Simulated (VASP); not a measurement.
# TiNi under changes of volume

One of the cells (13.113 Å³/atom); the others are scaled copies at fixed shape and fractional positions:

```
Ni Ti
1.0
     2.97102    0.00000    0.00000
     0.00000    2.97102    0.00000
     0.00000    0.00000    2.97102
Ni Ti
1 1
Cartesian
  0.0000 0.0000 0.0000
  1.4855 1.4855 1.4855
```

The cell comes from a database or a generator and needn't be the stable form of this composition.

```yaml
Program: VASP 6.6.1
Functional: PBEsol
Potentials_or_basis: VASP PAW PBE potentials, release 64 (Ni, Ti_sv)
Cutoff: 520 eV
k_mesh: 8 × 8 × 8
Occupations: fermi-dirac, width 0.05 eV
Spin: collinear spin, ferromagnetic start
Starting_moments: "[1.0, 1.0] μB"
```

| volume (Å³/atom) | energy over the lowest point (meV/atom) | pressure (GPa) |
| --- | --- | --- |
| 12.588 | 12.37 | 7.3 |
| 12.850 | 3.02 | 3.2 |
| 13.113 | 0.00 | -0.5 |
| 13.375 | ? | ? |
| 13.637 | 10.56 | -6.3 |

Problem. What does the run at 13.375 Å³/atom give?

Solution. Energy over the lowest point 2.71 meV/atom; pressure -3.8 GPa.

Worked out: A Birch-Murnaghan fit of order 2 (a polynomial in V^(-2/3)) to the other rows has its minimum at 13.12 Å³/atom with B0 = V·E''(V) = 174 GPa. It gives 2.70 meV/atom at 13.375 Å³/atom, against the run's 2.71, and -dE/dV = -3.3 GPa, against -3.8.

Energies are extrapolated to zero smearing.

Caveats: the PAW data sets were made with another functional, which shifts forces and pressure a little.

Run times: 5 timed runs behind this (PBEsol equation of state; inputs of 2 atoms) took 20 to 23 s of wall time each (median 21 s), on one MPI rank of Intel Xeon Platinum 8259CL (Skylake/Cascade Lake). Launch command: `mpirun -np 1 vasp_std > vasp.out`. The hosts were shared with other jobs, which can slow a run.
